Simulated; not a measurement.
# FePt₃ (Pm-3m) under compression and expansion

The reference geometry is a structure as deposited in COD; nothing is relaxed.

Functional, mesh and filling: LDA, 8×8×8 k mesh, Fermi–Dirac smearing of 0.05 eV. PAW means the program on its default frozen-core files; LAPW is all-electron LAPW. Site moments are integrated in spheres about the atoms, whose radii differ between the methods.

Input of the first run:

```yaml
crystal:
  lattice:
    - [3.864, 0.0, 0.0]
    - [0.0, 3.864, 0.0]
    - [0.0, 0.0, 3.864]
  atoms:
    - { symbol: Fe, position: [0.0, 0.0, 0.0], spin: 3.0 }
    - { symbol: Pt, position: [0.0, 0.5, 0.5] }
    - { symbol: Pt, position: [0.5, 0.0, 0.5] }
    - { symbol: Pt, position: [0.5, 0.5, 0.0] }
magnetization:
  spin_polarized: true
kpoints:
  mp_grid: { grid: [8, 8, 8] }
scf:
  occupations: { method: fermi_dirac, width: 0.05 }
  lower_state_search: "off"
hamiltonian:
  xc: lda
  pseudopotentials: { kind: paw }
output:
  forces: true
  stress: true
  eigenvalues: true
  populations: true
```

Command: `dft run input.yaml --threads 2 --pin off --max-ram 6144MiB --backend cpu --events-out ev --progress --plain --runs-dir out`

The input for «volume scaled by 0.85» by LAPW differs from it in these lines, output keys apart:

```diff
-    - [3.864, 0.0, 0.0]
-    - [0.0, 3.864, 0.0]
-    - [0.0, 0.0, 3.864]
+    - [3.6602444685, 0.0, 0.0]
+    - [0.0, 3.6602444685, 0.0]
+    - [0.0, 0.0, 3.6602444685]
-  pseudopotentials: { kind: paw }
+  pseudopotentials: { kind: all_electron, lapw: { basis_error: 0.001 } }
```

The cell shown is scaled evenly to other volumes, and every spin-polarised run starts from the same moments.

Problem. Over V/V₀ from 0.72 to 1.18, do the moments collapse, and if so where?

Solution. The moments are gone at V/V₀ = 0.72 (163 GPa), and present from 0.8 (86 GPa) upwards, where the largest is 2.50 μB at first.
```
V/V₀  Å³/atom  M PAW (μB/cell)  M LAPW (μB/cell)  largest site moment, PAW (μB)  P PAW (GPa)  P LAPW (GPa)  F − F(unpolarised), PAW (meV/atom)
0.72    10.38             0.00                 –                           0.00        162.6             –                                   0
 0.8    11.54             3.28                 –                           2.50         85.9             –                                 -35
0.85    12.26             3.45              3.45                           2.66         50.5          50.4                                 -80
 0.9    12.98             3.64                 –                           2.81         24.8             –                                -122
0.95    13.70             3.87              3.87                           2.99          6.2           6.2                                -164
   1    14.42             4.04              4.04                           3.12         -7.6          -7.6                                -203
1.05    15.14             4.17              4.17                           3.22        -17.6         -17.7                                -240
 1.1    15.87             4.28                 –                           3.30        -25.0             –                                -274
1.18    17.02             4.42                 –                           3.40        -32.6             –                                -321
```

Problem. How fast does the largest site moment change with volume about V₀?

Solution. d ln m/d ln V ≈ ln(3.225/2.990)/ln(1.05/0.95) = 0.76. Wider spacing narrows the bands and raises the moment.

Problem. Fit a third-order Birch–Murnaghan equation to the PAW pressures of the magnetic runs between 0.85 and 1.11 V₀. What are the zero-pressure volume and bulk modulus, and what do the unpolarised runs give?

Solution. V = 14.00 Å³/atom (0.971 V₀), B = 273 GPa, B′ = 5.0, with a worst miss of 0.09 GPa. The unpolarised pressures, 40.8, 15.5, -2.8, -16.0, -25.5, -32.1 GPa at V/V₀ = 0.85, 0.9, 0.95, 1, 1.05, 1.1, give 13.57 Å³/atom and 308 GPa, so the moments change the volume by +3.1 %. Cell shape and inner coordinates are held, so these aren't the relaxed crystal's values unless symmetry fixes them.

The PAW files were made with PBE; the program remakes their cores once for the run's functional and then keeps them frozen. Under strong compression frozen cores are worth checking against an all-electron run. The runs typed with the search for lower states off end where their start leads. Spin–orbit coupling is left out although heavy atoms are present. These are results for the start and cell typed. The real compound can order otherwise, in a larger cell, or not at all, since semilocal functionals without spin fluctuations often overstate magnetism; near a collapse of the moment, mesh and smearing move it by tens of per cent.

Time and hardware: 22 timed runs behind this (inputs of 4 atoms) took 1.4 s to 2.2 min of wall time each (median 6.8 s), on 2 threads of Arm Neoverse V2. The hosts were shared with other jobs. The program was a development build.
